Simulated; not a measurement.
# CuCl: changes ranked by their effect on the gap on the k mesh

```
CELL_PARAMETERS angstrom
0.00000 2.55590 2.55590
2.55590 0.00000 2.55590
2.55590 2.55590 0.00000
ATOMIC_POSITIONS crystal
Cu 0.00000 0.00000 0.00000
Cl 0.50000 0.50000 0.50000
```

Atom numbers follow the list: Cu1, Cl2.

Structure from Materials Project entry mp-571386 (possibly hypothetical), not relaxed further.

Method: DFT, r2SCAN, all-electron LAPW, scalar-relativistic.

Sampling and basis: a Γ-centred 9×9×9 k mesh, Fermi–Dirac smearing of 0.02 eV, basis error target 0.5 meV/atom, no spin polarisation.

Semilocal functionals give too small gaps.

In this reference run the gap on the k mesh is 0.89 eV. Each change below is made alone, on the same k mesh, with fractional coordinates held unless an atom is moved; x, y and z are the Cartesian axes.

One change shifts the gap on the k mesh by +0.41 eV. Which?
A. no relativity
B. volume scaled by 1.03
C. volume scaled by 0.97
D. volume scaled by 1.06
E. functional pbe
F. volume scaled by 0.9405

A. The others give: volume scaled by 1.06, -0.19 eV; volume scaled by 0.9405, +0.24 eV; volume scaled by 1.03, -0.10 eV; volume scaled by 0.97, +0.11 eV; functional pbe, -0.53 eV.

Time and hardware: 6 timed runs behind this (inputs of 2 atoms) took 5 to 9 s of wall time each (median 6.1 s), on one thread of Intel Xeon 6975P-C (Granite Rapids), where recorded. Some hosts were shared with other jobs. The program was a development build.
